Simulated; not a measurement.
# Calculated with an electronic-structure code: K3GaF6, settings compared

Input:

```yaml
crystal:
  lattice:
    - [0.0, 4.325016, 4.325016]
    - [4.325016, 0.0, 4.325016]
    - [4.325016, 4.325016, 0.0]
  atoms:
    - { symbol: K, position: [0.25, 0.25, 0.25] }
    - { symbol: K, position: [0.75, 0.75, 0.75] }
    - { symbol: K, position: [0.0, 0.0, 0.0] }
    - { symbol: Ga, position: [0.5, 0.5, 0.5] }
    - { symbol: F, position: [0.7098, 0.2902, 0.2902] }
    - { symbol: F, position: [0.2902, 0.7098, 0.2902] }
    - { symbol: F, position: [0.2902, 0.7098, 0.7098] }
    - { symbol: F, position: [0.7098, 0.2902, 0.7098] }
    - { symbol: F, position: [0.2902, 0.2902, 0.7098] }
    - { symbol: F, position: [0.7098, 0.7098, 0.2902] }
  symmetry: { tolerance: 0.0003 }
kpoints:
  mp_grid: { grid: [4, 4, 4], shift: [0, 0, 0] }
magnetization:
  spin_polarized: false
scf:
  occupations: { method: fermi_dirac }
hamiltonian:
  pseudopotentials: { kind: paw }
  xc: pbe
basis:
  ecutwfc: 420
output:
  forces: true
  stress: true
  eigenvalues: true
```

The command:

```bash
dft run input.yaml --threads 1 --pin off --max-ram 2560MiB --backend cpu --events-out ev --progress --plain --runs-dir out
```

Origin of the cell: a database entry, scaled a little.

The smearing width isn't typed, so it takes its default of 0.1 eV.

Output of this run (shortened):

```
SCF iter   1: F=—  HF=-13257.062525 eV  Δρ=5.88e-4  dr2=1.98e-4  defer=1
SCF iter   2: F=—  HF=-13257.062851 eV  Δρ=2.96e-4  dr2=6.75e-5  defer=3
SCF iter   3: F=—  HF=-13257.063264 eV  Δρ=1.39e-4  dr2=1.44e-5
SCF iter   4: F=—  HF=-13257.063343 eV  Δρ=3.35e-5  dr2=1.75e-6
SCF iter   5: F=—  HF=-13257.063343 eV  Δρ=1.54e-5  dr2=4.42e-7
SCF iter   6: F=-13257.063343 eV  HF=-13257.063343 eV  Δρ=7.75e-6  dr2=6.68e-8
SCF 1 converged in 6 iterations: F = -13257.063343 eV  dr2 = 6.68e-8
SCF converged after 6 iterations
Free energy (F): -13257.063343 eV
Harris-Foulkes:  -13257.063343 eV  (|F-HF|=3.58e-8)
Internal energy: -13257.063343 eV  (E = F + TS)
E sigma→0 (E₀):  -13257.063343 eV
Fermi energy:    5.067047 eV
--- Per-component energies (eV) ---
  E_band       = -577.226846
  E_kinetic    = 2129.232736
  E_local      = -8385.262398  (includes V_loc(G=0)·N_el)
  E_nonlocal   = 917.037408
  E_hartree    = 3425.124834
  E_xc         = -956.307268
  E_vxc        = -1170.714894  (∫ρ·V_xc dr)
  E_paw        = -5552.141126  (= ΣΔE_a)
  E_vpaw       = -917.791315  (= ΣTr[D̂ρ^β])
  E_aug_tail   = 0.012270  (compensation charges beyond the density's cutoff)
  E_ewald      = -4834.759800
  E_smearing   = -0.000000  (= −TS)
  Σ components = -13257.063343   (vs F -13257.063343, Δ=0.00e0)
--- Forces (eV/Å), atoms counted from 1 ---
  atom   1  K      0.000000    -0.000000    -0.000000
  atom   2  K      0.000000     0.000000     0.000000
  atom   3  K      0.000000    -0.000000     0.000000
  atom   4  Ga     0.000000    -0.000000     0.000000
  atom   5  F     -2.261656    -0.000000    -0.000000
  atom   6  F      0.000000    -2.261656     0.000000
  atom   7  F      2.261656     0.000000     0.000000
  atom   8  F     -0.000000     2.261656     0.000000
  atom   9  F      0.000000     0.000000    -2.261656
  atom  10  F      0.000000     0.000000     2.261656
  max |Σ_I F_I| component: 1.33e-15 eV/Å
--- Stress (GPa, compression-positive) ---
        8.516063       0.000000      -0.000000
        0.000000       8.516063       0.000000
        0.000000      -0.000000       8.516063
  P = ⅓ Tr σ = 8.5161 GPa (85.161 kbar)
```

The same input was run again with these changes:

1. `crystal.symmetry` { tolerance: 0.0003 } → { detect: false }
2. `scf.convergence.dr2_threshold` default → 0.0001
3. `scf.eigensolver.kind` default → davidson; `basis.precision` default → f64
4. `total_charge` default → 1

```json
{"run": "base", "end": "converged", "SCF iterations": "6", "P (GPa)": "8.52", "max force component (eV/Å)": "2.262", "gap on mesh (eV)": "6.25", "moment (μB)": "–", "ΔE(σ→0) (meV/atom)": "0"}
{"run": "1", "end": "converged", "SCF iterations": "6", "P (GPa)": "8.52", "max force component (eV/Å)": "2.262", "gap on mesh (eV)": "6.25", "moment (μB)": "–", "ΔE(σ→0) (meV/atom)": "0.00"}
{"run": "2", "end": "converged", "SCF iterations": "6", "P (GPa)": "8.52", "max force component (eV/Å)": "2.262", "gap on mesh (eV)": "6.25", "moment (μB)": "–", "ΔE(σ→0) (meV/atom)": "0.00"}
{"run": "3", "end": "converged", "SCF iterations": "6", "P (GPa)": "8.52", "max force component (eV/Å)": "2.262", "gap on mesh (eV)": "6.25", "moment (μB)": "–", "ΔE(σ→0) (meV/atom)": "0.00"}
{"run": "4", "end": "converged", "SCF iterations": "9", "P (GPa)": "–", "max force component (eV/Å)": "1.811", "gap on mesh (eV)": "–", "moment (μB)": "–", "ΔE(σ→0) (meV/atom)": "–"}
```

Energies are compared only where functional, datasets, charge and starting cell are the same.

Caveats of the base run: the database entry stands far from equilibrium and may be faulty.

Run 2: the SCF threshold is loose for forces.
Run 4: charged cell with a uniform background, whose pressure depends on convention; no moments, though an odd count or open d shells may carry them; the k mesh is coarse if the cell is a metal.

The base run ran for 4.7 s of wall time on 1 CPU thread(s) of a shared host, from the program's own first density.
